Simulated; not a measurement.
SrAl₂B₂O₇, one structure, two calculations

Cell: an entry of the Crystallography Open Database (COD) whose atoms were relaxed with PBE, the cell held.

Space group R32:H (No. 155); a = 4.9036, c = 23.9346 Å, γ = 120.00°.

| site | Wyckoff | site symmetry | x | y | z |
| --- | --- | --- | --- | --- | --- |
| Sr | 3a | 32 | 0.0000 | 0.0000 | 0.0000 |
| Al | 6c | 3. | 0.0000 | 0.0000 | 0.5700 |
| B | 6c | 3. | 0.0000 | 0.0000 | 0.7349 |
| O6 | 3b | 32 | 0.0000 | 0.0000 | 0.5000 |
| O7 | 18f | 1 | 0.7194 | 0.0831 | 0.6009 |

One atom of each set is listed; the run and its k-mesh use a cell of 12 atoms with edges of 8.47, 8.47, 8.47 Å.

First run. The numbers come from a DFT calculation (PBE, plane waves and PAW, scalar-relativistic, 420 eV cutoff, Γ-centred 5×5×5 k-points, Fermi–Dirac smearing 0.02 eV).

```csv
site,V_zz (10²¹ V/m²),η
Sr,-6.15,0.00
Al,-3.08,0.00
B,2.56,0.00
O6,4.65,0.00
O7,6.75,0.81
```

Second run. The same atoms and settings, except that the functional is r2SCAN and the cutoff is 500 eV.

Question: Given the first result, estimate the second.

Answer: 

| site | V_zz | η | change of V_zz |
| --- | --- | --- | --- |
| Sr | -6.37 | 0.00 | -0.22 |
| Al | -3.05 | 0.00 | +0.03 |
| B | 2.70 | 0.00 | +0.14 |
| O6 | 4.19 | 0.00 | -0.46 |
| O7 | 6.79 | 0.82 | +0.04 |

The largest change of V_zz is on O6, from 4.65 to 4.19. In per cent, |V_zz| changes by +4 on Sr, -1 on Al, +5 on B, -10 to +1 on O (all sites that start above 0.5).

Without spin–orbit coupling (the program notes it for Sr) the gradients can shift by some per cent, and by up to a factor of two, as the program warns.
For the second run: With these PAW files V_zz is typically within 2 to 3 % of all-electron values, but misses above 10 % occur on Al.

Run times: of two timed runs behind this (inputs of 12 atoms), the shorter took 44 s of wall time and the longer 60 s, on one thread of Arm Neoverse V1. Launch command: `dft run input.yaml --threads 1 --pin off --max-ram 2560MiB --backend cpu --events-out ev --progress --plain --runs-dir out`. The hosts were shared, so the times are rough. The program was a development build.
